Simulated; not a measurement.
**BeSO4: consecutive steps of a trajectory**

Method: DFT PBEsol, scalar-relativistic, plane waves, PAW. Settings: plane waves to 420 eV, k-mesh 2×2×2 (shifted by 0.5, 0.5, 0.5 steps), Fermi–Dirac smearing 0.02 eV. The mesh is coarse. No spin polarisation.

18 atoms, starting at 1.00 times the perfect crystal's volume (space group I-4, the cell as given, not relaxed at this level); Nosé–Hoover thermostat at 200 K, fixed cell; 77 steps of 1.5 fs. The run is short and not equilibrated.

Positions in Å, velocities in 0.01 Å/fs, forces in eV/Å; dE is the potential energy from the first frame shown.

```xyz
18
Lattice="-4.4900 0.0000 0.0000 0.0000 0.0000 -6.9000 2.2450 -6.7350 3.4500" Properties=species:S:1:pos:R:3:v100:R:3:forces:R:3 pbc="T T T" time_fs=78.00 dE_eV=0.0000 T_K=118
Be    0.1018   -6.7097    1.7023    0.0746    0.1450   -0.0465   -0.5470   -0.2524    0.5980
Be    0.0142   -2.2100   -5.1796   -0.0855    0.0980   -0.3310   -0.6138   -0.3969    0.1753
Be   -2.2825   -4.4999   -1.7415   -0.2311   -0.2391    0.0967   -0.1743   -0.0648    0.0315
S    -2.2966   -2.2486   -3.4259   -0.1527   -0.0510    0.4513    1.3987    0.1769   -1.3827
S    -0.0539   -4.4846   -0.0156    0.0332    0.0084   -0.0089   -0.8330   -0.1995   -0.0833
S     0.0841   -0.0248    0.0057    0.0044    0.1802   -0.0171    0.6655    0.8402   -0.0716
O    -2.7635   -1.2104   -2.5572    0.1484   -0.6104   -0.1138   -1.6582    2.3048    0.8583
O    -0.6095   -3.4383    0.8197    0.2884   -0.3288    0.0742   -0.5955    1.4652    0.7256
O     1.6948   -5.7624   -2.6091   -0.1505    0.2393   -0.1480   -1.0839    1.5153    0.7172
O    -1.1151   -6.1495    2.6625    0.6948    0.2520    0.1659    2.0501    0.8453   -0.6082
O    -1.2961   -1.6754   -4.3487   -0.1622    0.0336   -0.0575    0.7359    0.1293   -0.0493
O     0.9125   -3.9473   -0.9270    0.0125   -0.3325    0.3053    2.5578    1.2179   -1.0824
O     0.5407   -5.4934    0.8392   -0.2840    0.0466   -0.2123    1.0869   -0.8752    0.2331
O    -3.8115   -1.0215   -6.0088    0.0903   -0.0047   -0.5178    0.2154   -1.5360    0.2607
O    -1.7154   -3.2313   -2.5436   -0.4684   -0.0371   -0.1020    1.1676   -2.1064    0.4421
O    -0.8664   -0.5438   -0.9468   -0.1789    0.2373   -0.0791   -1.7572   -1.5513   -0.5466
O    -3.3553   -2.8513   -4.2251    0.3588    0.1522    0.1591   -1.1521   -0.4851   -0.2640
O    -1.0864   -5.0676   -0.8590    0.0177    0.0747   -0.1679   -1.4626   -1.0274    0.0464
18
Lattice="-4.4900 0.0000 0.0000 0.0000 0.0000 -6.9000 2.2450 -6.7350 3.4500" Properties=species:S:1:pos:R:3:v100:R:3:forces:R:3 pbc="T T T" time_fs=79.50 dE_eV=0.0283 T_K=105
Be    0.1022   -6.7078    1.7024   -0.0158    0.1016    0.0459   -0.5771   -0.2820    0.5527
Be    0.0122   -2.2090   -5.1844   -0.1812    0.0323   -0.2912   -0.5841   -0.4186    0.3062
Be   -2.2862   -4.5036   -1.7400   -0.2535   -0.2436    0.1012   -0.1156   -0.0023    0.0294
S    -2.2984   -2.2493   -3.4196   -0.0826   -0.0464    0.3720    1.6879    0.0162   -2.0665
S    -0.0537   -4.4846   -0.0157   -0.0083   -0.0037   -0.0151   -1.0042   -0.3333   -0.1934
S     0.0844   -0.0218    0.0054    0.0369    0.2203   -0.0273    0.7775    0.9700   -0.3829
O    -2.7624   -1.2180   -2.5583   -0.0098   -0.3735   -0.0150   -1.8333    2.8930    1.3195
O    -0.6056   -3.4422    0.8213    0.2296   -0.1886    0.1424   -0.6833    1.6142    0.7911
O     1.6918   -5.7578   -2.6108   -0.2443    0.3680   -0.0870   -1.0066    1.3547    0.6207
O    -1.1033   -6.1452    2.6645    0.8566    0.3202    0.1203    1.5867    0.6846   -0.3895
O    -1.2980   -1.6748   -4.3496   -0.0961    0.0429   -0.0570    0.7165    0.0787    0.0574
O     0.9144   -3.9515   -0.9232    0.2471   -0.2169    0.2012    2.6396    1.3151   -1.2004
O     0.5372   -5.4933    0.8362   -0.1814   -0.0404   -0.1860    1.1647   -1.0479    0.3342
O    -3.8100   -1.0226   -6.0164    0.1079   -0.1435   -0.4897    0.1820   -1.5381    0.3228
O    -1.7216   -3.2333   -2.5448   -0.3536   -0.2374   -0.0519    1.3380   -2.3315    0.6616
O    -0.8703   -0.5413   -0.9484   -0.3245    0.1011   -0.1222   -1.4810   -1.4461   -0.4143
O    -3.3507   -2.8494   -4.2229    0.2416    0.1052    0.1264   -1.4149   -0.5433   -0.4478
O    -1.0871   -5.0672   -0.8614   -0.1112   -0.0163   -0.1608   -1.3929   -0.9834    0.0992
18
Lattice="-4.4900 0.0000 0.0000 0.0000 0.0000 -6.9000 2.2450 -6.7350 3.4500" Properties=species:S:1:pos:R:3:v100:R:3:forces:R:3 pbc="T T T" time_fs=81.00 dE_eV=-0.0087 T_K=121
Be    0.1013   -6.7066    1.7037   -0.1081    0.0549    0.1291   -0.5757   -0.2972    0.4866
Be    0.0088   -2.2090   -5.1884   -0.2698   -0.0351   -0.2328   -0.5287   -0.4208    0.4112
Be   -2.2901   -4.5072   -1.7385   -0.2667   -0.2382    0.1054   -0.0595    0.0596    0.0270
S    -2.2991   -2.2500   -3.4147   -0.0033   -0.0482    0.2696    1.8190   -0.1016   -2.4217
S    -0.0542   -4.4848   -0.0160   -0.0537   -0.0200   -0.0274   -1.0142   -0.3904   -0.3526
S     0.0852   -0.0182    0.0049    0.0725    0.2649   -0.0509    0.8063    1.0385   -0.6677
O    -2.7638   -1.2216   -2.5576   -0.1775   -0.1001    0.1137   -1.8817    3.1340    1.5298
O    -0.6026   -3.4440    0.8240    0.1653   -0.0420    0.2113   -0.7239    1.6179    0.7469
O     1.6874   -5.7514   -2.6117   -0.3281    0.4762   -0.0395   -0.8663    1.0695    0.4245
O    -1.0894   -6.1399    2.6661    0.9715    0.3730    0.0975    1.0226    0.5098   -0.1062
O    -1.2990   -1.6741   -4.3505   -0.0328    0.0481   -0.0466    0.6778    0.0405    0.1685
O     0.9199   -3.9538   -0.9210    0.4760   -0.0977    0.0962    2.4474    1.3099   -1.1096
O     0.5353   -5.4946    0.8336   -0.0748   -0.1374   -0.1543    1.1830   -1.1025    0.3521
O    -3.8082   -1.0258   -6.0235    0.1207   -0.2766   -0.4596    0.1087   -1.4204    0.3075
O    -1.7260   -3.2385   -2.5451   -0.2281   -0.4466    0.0103    1.4162   -2.3207    0.7121
O    -0.8761   -0.5407   -0.9505   -0.4383   -0.0219   -0.1482   -1.0640   -1.2719   -0.1698
O    -3.3481   -2.8482   -4.2213    0.1069    0.0552    0.0810   -1.5508   -0.5562   -0.5477
O    -1.0897   -5.0681   -0.8638   -0.2287   -0.1012   -0.1463   -1.2162   -0.8978    0.2091
18
Lattice="-4.4900 0.0000 0.0000 0.0000 0.0000 -6.9000 2.2450 -6.7350 3.4500" Properties=species:S:1:pos:R:3:v100:R:3:forces:R:3 pbc="T T T" time_fs=82.50 dE_eV=-0.1046 T_K=163
Be    0.0990   -6.7062    1.7062   -0.1973    0.0067    0.1999   -0.5406   -0.3017    0.4024
Be    0.0041   -2.2101   -5.1913   -0.3471   -0.1007   -0.1604   -0.4467   -0.3985    0.4820
Be   -2.2942   -4.5107   -1.7369   -0.2712   -0.2236    0.1090   -0.0074    0.1127    0.0220
S    -2.2985   -2.2507   -3.4115    0.0775   -0.0533    0.1602    1.7652   -0.1332   -2.3941
S    -0.0553   -4.4852   -0.0166   -0.0959   -0.0371   -0.0470   -0.8643   -0.3720   -0.5222
S     0.0866   -0.0139    0.0039    0.1075    0.3105   -0.0856    0.7591    1.0239   -0.8792
O    -2.7678   -1.2210   -2.5549   -0.3423    0.1758    0.2475   -1.7804    2.9694    1.4432
O    -0.6006   -3.4435    0.8276    0.0997    0.0976    0.2711   -0.7165    1.4718    0.5923
O     1.6819   -5.7435   -2.6120   -0.3969    0.5544   -0.0131   -0.6809    0.6952    0.1577
O    -1.0742   -6.1340    2.6675    1.0333    0.4105    0.1016    0.4172    0.3488    0.2052
O    -1.2990   -1.6733   -4.3510    0.0260    0.0505   -0.0262    0.6218    0.0149    0.2786
O     0.9287   -3.9544   -0.9203    0.6754    0.0166    0.0083    2.0039    1.2145   -0.8291
O     0.5349   -5.4974    0.8316    0.0304   -0.2333   -0.1251    1.1400   -1.0316    0.2838
O    -3.8063   -1.0309   -6.0301    0.1252   -0.3938   -0.4340    0.0002   -1.1951    0.2242
O    -1.7284   -3.2467   -2.5445   -0.1003   -0.6431    0.0689    1.3960   -2.0624    0.5847
O    -0.8834   -0.5419   -0.9528   -0.5102   -0.1269   -0.1490   -0.5614   -1.0536    0.1409
O    -3.3475   -2.8477   -4.2205   -0.0335    0.0064    0.0311   -1.5501   -0.5203   -0.5534
O    -1.0940   -5.0702   -0.8658   -0.3260   -0.1768   -0.1201   -0.9552   -0.7827    0.3608
18
Lattice="-4.4900 0.0000 0.0000 0.0000 0.0000 -6.9000 2.2450 -6.7350 3.4500" Properties=species:S:1:pos:R:3:v100:R:3:forces:R:3 pbc="T T T" time_fs=84.00 dE_eV=-0.2289 T_K=217
Be    0.0954   -6.7064    1.7097   -0.2777   -0.0413    0.2559   -0.4703   -0.2968    0.3047
Be   -0.0016   -2.2121   -5.1932   -0.4090   -0.1603   -0.0800   -0.3387   -0.3494    0.5147
Be   -2.2982   -4.5139   -1.7352   -0.2676   -0.2019    0.1114    0.0412    0.1492    0.0118
S    -2.2968   -2.2516   -3.4099    0.1515   -0.0580    0.0601    1.5286   -0.0796   -2.0253
S    -0.0570   -4.4859   -0.0175   -0.1283   -0.0520   -0.0734   -0.5884   -0.2956   -0.6538
S     0.0884   -0.0089    0.0023    0.1390    0.3532   -0.1274    0.6531    0.9163   -0.9885
O    -2.7741   -1.2163   -2.5502   -0.4912    0.4194    0.3610   -1.5432    2.4376    1.0878
O    -0.5996   -3.4410    0.8321    0.0368    0.2175    0.3124   -0.6690    1.1908    0.3419
O     1.6755   -5.7347   -2.6121   -0.4476    0.5965   -0.0124   -0.4717    0.2767   -0.1438
O    -1.0584   -6.1276    2.6691    1.0408    0.4350    0.1337   -0.1761    0.2215    0.5117
O    -1.2982   -1.6726   -4.3512    0.0789    0.0511    0.0037    0.5515    0.0021    0.3830
O     0.9402   -3.9533   -0.9207    0.8258    0.1192   -0.0479    1.3739    1.0585   -0.4143
O     0.5362   -5.5016    0.8299    0.1288   -0.3174   -0.1055    1.0415   -0.8483    0.1407
O    -3.8045   -1.0376   -6.0365    0.1188   -0.4865   -0.4184   -0.1329   -0.8861    0.0915
O    -1.7290   -3.2578   -2.5430    0.0214   -0.8059    0.1088    1.2931   -1.5904    0.3041
O    -0.8914   -0.5445   -0.9549   -0.5354   -0.2109   -0.1211   -0.0338   -0.8155    0.4667
O    -3.3491   -2.8480   -4.2204   -0.1674   -0.0369   -0.0151   -1.4176   -0.4390   -0.4667
O    -1.0995   -5.0734   -0.8674   -0.3970   -0.2410   -0.0793   -0.6411   -0.6517    0.5337
18
Lattice="-4.4900 0.0000 0.0000 0.0000 0.0000 -6.9000 2.2450 -6.7350 3.4500" Properties=species:S:1:pos:R:3:v100:R:3:forces:R:3 pbc="T T T" time_fs=85.50 dE_eV=-0.3408 T_K=266
Be    0.0907   -6.7074    1.7139   -0.3437   -0.0876    0.2956   -0.3652   -0.2814    0.2005
Be   -0.0082   -2.2149   -5.1937   -0.4514   -0.2097    0.0024   -0.2074   -0.2739    0.5096
Be   -2.3022   -4.5168   -1.7335   -0.2565   -0.1762    0.1115    0.0869    0.1623   -0.0059
S    -2.2940   -2.2525   -3.4097    0.2111   -0.0591   -0.0179    1.1404    0.0184   -1.4306
S    -0.0592   -4.4867   -0.0188   -0.1465   -0.0627   -0.1038   -0.2381   -0.1869   -0.7079
S     0.0907   -0.0033    0.0001    0.1647    0.3889   -0.1715    0.5069    0.7196   -0.9871
O    -2.7825   -1.2084   -2.5440   -0.6142    0.6029    0.4339   -1.2158    1.6560    0.5517
O    -0.5995   -3.4370    0.8370   -0.0204    0.3070    0.3279   -0.5954    0.8068    0.0227
O     1.6685   -5.7256   -2.6124   -0.4791    0.6007   -0.0389   -0.2587   -0.1401   -0.4437
O    -1.0430   -6.1209    2.6715    0.9972    0.4497    0.1918   -0.7141    0.1374    0.7856
O    -1.2966   -1.6718   -4.3509    0.1248    0.0511    0.0426    0.4712    0.0021    0.4773
O     0.9535   -3.9508   -0.9217    0.9142    0.2063   -0.0636    0.6439    0.8779    0.0627
O     0.5388   -5.5070    0.8284    0.2160   -0.3810   -0.1013    0.8996   -0.5828   -0.0536
O    -3.8028   -1.0455   -6.0427    0.0999   -0.5487   -0.4159   -0.2762   -0.5256   -0.0669
O    -1.7278   -3.2709   -2.5412    0.1311   -0.9191    0.1186    1.1379   -0.9730   -0.0795
O    -0.8995   -0.5482   -0.9564   -0.5142   -0.2731   -0.0652    0.4642   -0.5779    0.7612
O    -3.3525   -2.8488   -4.2210   -0.2838   -0.0711   -0.0498   -1.1718   -0.3213   -0.3019
O    -1.1059   -5.0774   -0.8682   -0.4386   -0.2930   -0.0231   -0.3082   -0.5175    0.7058
18
Lattice="-4.4900 0.0000 0.0000 0.0000 0.0000 -6.9000 2.2450 -6.7350 3.4500" Properties=species:S:1:pos:R:3:v100:R:3:forces:R:3 pbc="T T T" time_fs=87.00 dE_eV=-0.4076 T_K=294
Be    0.0851   -6.7090    1.7186   -0.3902   -0.1301    0.3185   -0.2290   -0.2533    0.0978
Be   -0.0152   -2.2184   -5.1931   -0.4712   -0.2451    0.0810   -0.0587   -0.1760    0.4706
Be   -2.3059   -4.5192   -1.7319   -0.2383   -0.1507    0.1081    0.1295    0.1494   -0.0316
S    -2.2904   -2.2534   -3.4105    0.2508   -0.0561   -0.0670    0.6510    0.1095   -0.7507
S    -0.0614   -4.4877   -0.0206   -0.1484   -0.0683   -0.1344    0.1340   -0.0690   -0.6656
S     0.0934    0.0028   -0.0028    0.1831    0.4139   -0.2130    0.3361    0.4474   -0.8821
O    -2.7925   -1.1983   -2.5372   -0.7057    0.7105    0.4549   -0.8545    0.7720   -0.0541
O    -0.6002   -3.4318    0.8419   -0.0703    0.3588    0.3129   -0.5115    0.3625   -0.3305
O     1.6611   -5.7167   -2.6132   -0.4918    0.5691   -0.0909   -0.0577   -0.5153   -0.7108
O    -1.0285   -6.1141    2.6749    0.9091    0.4588    0.2720   -1.1639    0.0969    1.0039
O    -1.2945   -1.6710   -4.3500    0.1631    0.0517    0.0891    0.3857    0.0149    0.5577
O     0.9676   -3.9472   -0.9227    0.9357    0.2769   -0.0365   -0.0990    0.7027    0.5321
O     0.5426   -5.5131    0.8268    0.2889   -0.4185   -0.1155    0.7301   -0.2756   -0.2684
O    -3.8015   -1.0540   -6.0490    0.0684   -0.5772   -0.4278   -0.4146   -0.1475   -0.2266
O    -1.7251   -3.2853   -2.5395    0.2256   -0.9732    0.0918    0.9631   -0.2931   -0.5050
O    -0.9069   -0.5527   -0.9569   -0.4514   -0.3143    0.0141    0.8899   -0.3541    0.9895
O    -3.3576   -2.8501   -4.2219   -0.3738   -0.0936   -0.0669   -0.8420   -0.1810   -0.0823
O    -1.1127   -5.0822   -0.8681   -0.4505   -0.3330    0.0475    0.0113   -0.3903    0.8561
```

What is the next frame?

```xyz
18
Lattice="-4.4900 0.0000 0.0000 0.0000 0.0000 -6.9000 2.2450 -6.7350 3.4500" Properties=species:S:1:pos:R:3:v100:R:3:forces:R:3 pbc="T T T" time_fs=88.50 dE_eV=-0.4183 T_K=297
Be    0.0790   -6.7113    1.7235   -0.4128   -0.1669    0.3257   -0.0696   -0.2108    0.0048
Be   -0.0223   -2.2222   -5.1913   -0.4664   -0.2635    0.1507    0.0987   -0.0636    0.4032
Be   -2.3093   -4.5213   -1.7303   -0.2137   -0.1291    0.1000    0.1669    0.1130   -0.0641
S    -2.2865   -2.2542   -3.4117    0.2672   -0.0498   -0.0861    0.1164    0.1598   -0.1041
S    -0.0636   -4.4888   -0.0228   -0.1339   -0.0687   -0.1609    0.4853    0.0412   -0.5305
S     0.0962    0.0091   -0.0063    0.1935    0.4253   -0.2477    0.1515    0.1208   -0.6901
O    -2.8037   -1.1871   -2.5304   -0.7647    0.7390    0.4223   -0.5062   -0.0862   -0.6330
O    -0.6016   -3.4262    0.8464   -0.1126    0.3696    0.2661   -0.4304   -0.0952   -0.6809
O     1.6537   -5.7085   -2.6151   -0.4873    0.5069   -0.1643    0.1207   -0.8191   -0.9212
O    -1.0157   -6.1072    2.6796    0.7857    0.4659    0.3682   -1.5013    0.0935    1.1481
O    -1.2917   -1.6703   -4.3483    0.1935    0.0539    0.1421    0.2994    0.0389    0.6216
O     0.9816   -3.9425   -0.9228    0.8928    0.3326    0.0300   -0.7812    0.5509    0.9387
O     0.5475   -5.5195    0.8249    0.3457   -0.4281   -0.1485    0.5490    0.0317   -0.4729
O    -3.8007   -1.0628   -6.0555    0.0253   -0.5722   -0.4531   -0.5350    0.2165   -0.3661
O    -1.7210   -3.3001   -2.5385    0.3041   -0.9663    0.0274    0.7944    0.3707   -0.9143
O    -0.9130   -0.5577   -0.9560   -0.3548   -0.3361    0.1097    1.2143   -0.1521    1.1296
O    -3.3637   -2.8516   -4.2230   -0.4314   -0.1030   -0.0630   -0.4642   -0.0338    0.1637
O    -1.1194   -5.0874   -0.8668   -0.4353   -0.3620    0.1297    0.2912   -0.2760    0.9675
```

Cost: 1 run of about 4.9 core-minutes (earlier runs that led there not counted), on Arm Neoverse V2 (shared hosts).